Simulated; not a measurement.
ZrRh: strain and displacement

```yaml
crystal:
  lattice:
    - [3.29500, 0.00000, 0.00000]
    - [0.00000, 3.29500, 0.00000]
    - [0.00000, 0.00000, 3.29500]
  atoms:
    - { symbol: Zr, position: [0.50000, 0.50000, 0.50000] }
    - { symbol: Rh, position: [0.00000, 0.00000, 0.00000] }
```

Atoms are numbered in the order listed.

Conventional cell: a = 3.295 Å, b = 3.295 Å, c = 3.295 Å, α = 90.00°, β = 90.00°, γ = 90.00°. Zr (atom 1) is surrounded by 8 Rh at 2.85 Å. Rh (atom 2) has 8 Zr at 2.85 Å as nearest neighbours.

The geometry is COD entry 1523579, unchecked; take it as a test cell.

Spin polarisation is left out, and whether a magnetic state lies lower isn't shown here.

Method: DFT, PBEsol, all-electron LAPW, scalar-relativistic.

Sampling and basis: a Γ-centred 11×11×11 k mesh, Fermi–Dirac smearing of 0.05 eV, basis error target 1 meV/atom, no spin polarisation.

The unchanged cell is at -6.11 GPa.

In a metal, stresses and small energies carry noise from the k mesh.

x, y and z are the Cartesian axes of the cell as listed; fractional coordinates follow a strain, and an engineering shear is twice the off-diagonal strain component.

With this change (equal xy, yz and zx engineering shear strains of -2 %), what becomes of the energy and stress?

Energy change +2 meV/atom; stress change (xx, yy, zz, yz, xz, xy) 0.13, 0.13, 0.13, 0.81, 0.81, 0.81 GPa, compression positive.

With this change (equal xy, yz and zx engineering shear strains of -1 %), what becomes of the energy and stress?

Energy change under 1 meV/atom; stress change (xx, yy, zz, yz, xz, xy) 0.03, 0.03, 0.03, 0.38, 0.38, 0.38 GPa, compression positive.

With equal xy, yz and zx engineering shear strains of +1 %: energy change under 1 meV/atom; stress change (xx, yy, zz, yz, xz, xy) 0.03, 0.03, 0.03, -0.34, -0.34, -0.34 GPa, compression positive.

With equal xy, yz and zx engineering shear strains of +2 %: energy change +2 meV/atom; stress change (xx, yy, zz, yz, xz, xy) 0.12, 0.12, 0.12, -0.66, -0.66, -0.66 GPa, compression positive.

Timing: 5 timed runs behind this (inputs of 2 atoms) took 41 to 53 s of wall time each (median 52 s), on one thread of Arm Neoverse V1. Launch command: `dft run input.yaml --threads 1 --pin off --max-ram 3072MiB --backend cpu --events-out ev --progress --plain --runs-dir out`. The hosts were shared with other jobs. The program was a development build.
